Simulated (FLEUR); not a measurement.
Input of a FLEUR MaX-R8.1 (later development tree) run:

File inp.xml:

```xml
<?xml version="1.0" encoding="UTF-8" standalone="no"?>
<fleurInput fleurInputVersion="0.39">
   <comment>
      CuO                                                                                                 
   </comment>
   <calculationSetup>
      <cutoffs Kmax="5.0" Gmax="25.0" GmaxXC="25.0" numbands="0"/>
      <scfLoop itmax="60" minDistance="0.00001" maxIterBroyd="15" imix="Anderson" alpha="0.05" precondParam="0.0" spinf="2.0" sdNocoIR="T"/>
      <coreElectrons ctail="T" frcor="F" kcrel="0" coretail_lmax="0"/>
      <xcFunctional name="pbe" relativisticCorrections="F"/>
      <magnetism jspins="1"/>
      <soc l_soc="F" theta="0.0" phi="0.0" spav="F"/>
      <expertModes spex="0" secvar="F"/>
      <geometryOptimization l_f="F" forcealpha="1.0" forcemix="BFGS" epsdisp="0.00001" epsforce="0.00001"/>
      <ldaU l_linMix="F" mixParam="0.05" spinf="1.0"/>
   </calculationSetup>
   <cell>
      <bzIntegration valenceElectrons="50.0" mode="hist" fermiSmearingEnergy="0.00183747">
         <kPointListSelection listName="default-1"/>
         <!-- k-points included here -->
         <xi:include xmlns:xi="http://www.w3.org/2001/XInclude" href="kpts.xml"> </xi:include>
      </bzIntegration>
      <!-- symmetry operations included here -->
      <xi:include xmlns:xi="http://www.w3.org/2001/XInclude" href="sym.xml"> </xi:include>
      <bulkLattice scale="1.0">
         <bravaisMatrix>
            <row-1>    5.4414681972927115     0.0000000000000000     0.0000000000000000</row-1>
            <row-2>    0.0738368115527736     5.4410496526248124     0.0000000000000000</row-2>
            <row-3>    0.0330614885510789     0.0325881395578954     9.7818634148972290</row-3>
         </bravaisMatrix>
      </bulkLattice>
   </cell>
   <atomSpecies>
      <species name="Copper (Cu)" element="Cu" atomicNumber="29">
         <mtSphere radius="1.9" gridPoints="635" logIncrement="0.019"/>
         <atomicCutoffs lmax="10" lnonsphr="8"/>
         <electronConfig flipSpins="F">
            <coreConfig>(1s1/2) (2s1/2) (2p1/2) (2p3/2)</coreConfig>
            <valenceConfig>(3s1/2) (3p1/2) (3p3/2) (4s1/2) (3d3/2) (3d5/2)</valenceConfig>
            <stateOccupation state="(4s1/2)" spinUp="0.500000" spinDown="0.500000"/>
         </electronConfig>
         <energyParameters s="4" p="4" d="3" f="4"/>
         <lo type="SCLO" l="0" n="3" eDeriv="0"/>
         <lo type="SCLO" l="1" n="3" eDeriv="0"/>
         <lo type="SCLO" l="1" n="3" eDeriv="1"/>
         <lo type="SCLO" l="2" n="3" eDeriv="2"/>
         <lo type="SCLO" l="3" n="4" eDeriv="2"/>
      </species>
      <species name="Oxygen (O)" element="O" atomicNumber="8">
         <mtSphere radius="1.45" gridPoints="487" logIncrement="0.022"/>
         <atomicCutoffs lmax="7" lnonsphr="5"/>
         <electronConfig flipSpins="F">
            <coreConfig>(1s1/2)</coreConfig>
            <valenceConfig>(2s1/2) (2p1/2) (2p3/2)</valenceConfig>
            <stateOccupation state="(2p1/2)" spinUp="0.666667" spinDown="0.666667"/>
            <stateOccupation state="(2p3/2)" spinUp="1.333333" spinDown="1.333333"/>
         </electronConfig>
         <energyParameters s="2" p="2" d="3" f="4"/>
         <lo type="SCLO" l="0" n="2" eDeriv="2"/>
         <lo type="SCLO" l="1" n="2" eDeriv="2"/>
         <lo type="SCLO" l="2" n="3" eDeriv="2"/>
      </species>
   </atomSpecies>
   <atomGroups>
      <atomGroup species="Copper (Cu)">
         <relPos label="                   1">.0000000000 1.000/2.000 .0000000000</relPos>
         <force calculate="T" relaxXYZ="TTT"/>
      </atomGroup>
      <atomGroup species="Copper (Cu)">
         <relPos label="                   2">1.000/2.000 .0000000000 1.000/2.000</relPos>
         <force calculate="T" relaxXYZ="TTT"/>
      </atomGroup>
      <atomGroup species="Oxygen (O)">
         <relPos label="                   3">-.0015760300 .0016717800 -.2501129000</relPos>
         <relPos label="                   4">.0015760300 -.0016717800 .2501129000</relPos>
         <force calculate="T" relaxXYZ="TTT"/>
      </atomGroup>
   </atomGroups>
   <output dos="F" band="F" slice="F">
      <checks vchk="F" cdinf="F"/>
      <bandDOS minEnergy="-.5*Htr" maxEnergy="0.5*Htr" sigma="0.015" storeEVData="T"/>
      <vacuumDOS vacdos="F" integ="F" star="F" nstars="0" locx1="0.0" locy1="0.0" locx2="0.0" locy2="0.0" nstm="0" tworkf="0.0"/>
      <unfoldingBand unfoldBand="F" supercellX="1" supercellY="1" supercellZ="1"/>
      <plotting iplot="0" polar="F">
         <plot TwoD="T" vec1="  1.0  0.0  0.0" vec2="  0.0  1.0  0.0" vec3="  0.0  0.0  1.0" zero="  0.0  0.0  0.0" file="plot"/>
      </plotting>
      <chargeDensitySlicing numkpt="0" minEigenval="0.0" maxEigenval="0.0" nnne="0" pallst="F"/>
      <specialOutput eonly="F"/>
      <moessbauerParams electricFieldGradient="T" isomerShift="T" coreHyperfine="T" valenceHyperfine="T"/>
      <magneticCircularDichroism mcd="F" energyLo="-10.0" energyUp="0.0"/>
   </output>
  <!-- We include the file relax.xml here to enable relaxations (see documentation) -->
  <xi:include xmlns:xi="http://www.w3.org/2001/XInclude" href="relax.xml"> <xi:fallback/> </xi:include>
</fleurInput>
```

The input crystal.txt:

```
CuO
&input cartesian=F /
2.8795009639  0.0000000000  0.0000000000
0.0390727580  2.8792794796  0.0000000000
0.0174953863  0.0172449008  5.1763391994
1.8897261246
1.0 1.0 1.0

4
29 0.0000000000  0.5000000000  0.0000000000
29 0.5000000000  0.0000000000  0.5000000000
8 0.9984239700  0.0016717800  0.7498871000
8 0.0015760300  0.9983282200  0.2501129000

&kpt div1=9 div2=9 div3=5 gamma=T /
```

Potentials or basis: all-electron, FLAPW.

Launch:

```bash
$ inpgen -f crystal.txt -profile precise
$ # inp.xml edited to the form shown
$ fleur_MPI
```

Task: Estimate the band gap on the k mesh.

Result: None (metal or under the smearing width).

Core levels (eV from the Fermi level):
```
atom                                                    levels
1 Cu  1s1/2 -8847.0, 2s1/2 -1060.5, 2p1/2 -928.7, 2p3/2 -908.2
2 Cu  1s1/2 -8847.0, 2s1/2 -1060.5, 2p1/2 -928.7, 2p3/2 -908.2
 3 O                                              1s1/2 -506.8
 4 O                                              1s1/2 -506.8
```

Caveat: the run has no spin polarisation; semilocal functionals often make such compounds metallic where correlation or magnetic order opens a gap, which also shifts bond lengths. With open d or f shells a metallic result of PBE can be an artefact of self-interaction; +U or a hybrid may open a gap.

Cost: the PBE single point behind this (4 atoms in its input) took 16 min (wall time) on one thread of Arm Neoverse V2. The command was `inpgen -f crystal.txt -profile precise; fleur_MPI`. The host was shared with other jobs, which can slow a run.
